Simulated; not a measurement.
# Spin–orbit splittings in MgRh

```xyz
2
Lattice="3.0992 0.0000 0.0000 0.0000 3.0992 0.0000 0.0000 0.0000 3.0992" Properties=species:S:1:pos:R:3 pbc="T T T"
Mg    0.0000    0.0000    0.0000
Rh    1.5496    1.5496    1.5496
```

Atom numbers follow the list: Mg1, Rh2.

The cell is COD entry 1539836, as deposited and not checked against the literature; nothing was relaxed.

Spin polarisation is left out, and whether a magnetic state lies lower isn't shown here.

Methods: DFT, PBE, all-electron LAPW, scalar-relativistic; DFT, PBE, all-electron LAPW, Dirac equation with spin-orbit coupling.

Sampling and basis: a Γ-centred 13×13×13 k mesh, Fermi–Dirac smearing of 0.05 eV, basis error target 0.25 meV/atom, no spin polarisation.

Levels between -6 and 4 eV, each run counted from its own valence-band top where it has a gap, else its Fermi level. Scalar levels are listed once for both spins; with the coupling every spinor state is counted. Levels near the edges of the range can cross them.

At Γ (0.000, 0.000, 0.000) the scalar-relativistic levels are -2.88 (×2), -0.19 (×3). What are they with spin–orbit coupling?

-2.90 (×4), -0.28 (×4), -0.04 (×2).

At X (0.000, 0.500, 0.000) the scalar-relativistic levels are -4.11, -2.58, -2.38, -1.23 (×2), -0.05, 1.72. What are they with spin–orbit coupling?

-4.12 (×2), -2.59 (×2), -2.41 (×2), -1.33 (×2), -1.17 (×2), -0.05 (×2), 1.72 (×2).

At R (0.500, 0.500, 0.500) the scalar-relativistic levels are -3.10 (×3), 0.76 (×2). What are they with spin–orbit coupling?

-3.16 (×4), -3.01 (×2), 0.75 (×4).

Run times: of two timed runs behind this (inputs of 2 atoms), the shorter took 25 s of wall time and the longer 3.5 min, on one thread (processor not recorded). The program was a development build.
